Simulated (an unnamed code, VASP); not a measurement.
## NbH2 in VASP and in the unnamed code

```xyz
3
Lattice="0.0000 2.2815 2.2815 2.2815 0.0000 2.2815 2.2815 2.2815 0.0000" Properties=species:S:1:pos:R:3 pbc="T T T"
Nb    0.0000    0.0000    0.0000
H     1.1407    1.1407    1.1407
H     3.4223    3.4223    3.4223
```

Alike in both runs: task electric field gradients; functional PBE; k mesh 15 × 15 × 15; occupations fermi-dirac, width 0.05 eV; no spin polarisation.

```csv
,VASP,unnamed code
version,VASP 6.6.1,unnamed code
potentials or method,"VASP PAW PBE potentials, release 64 (Nb_sv, H)","PAW with the unnamed code's default frozen-core files, scalar-relativistic"
plane-wave cutoff (eV),520,420
valence electrons in the cell,15,15
```

```csv
,VASP,unnamed code,unnamed code less VASP
pressure (GPa),-0.8,-0.3,+0.46
Vzz of the field gradient on the site that differs most (V/Å²),0.0,0.0,0.00
```

The unnamed code warned: «gradients_without_spin_orbit».
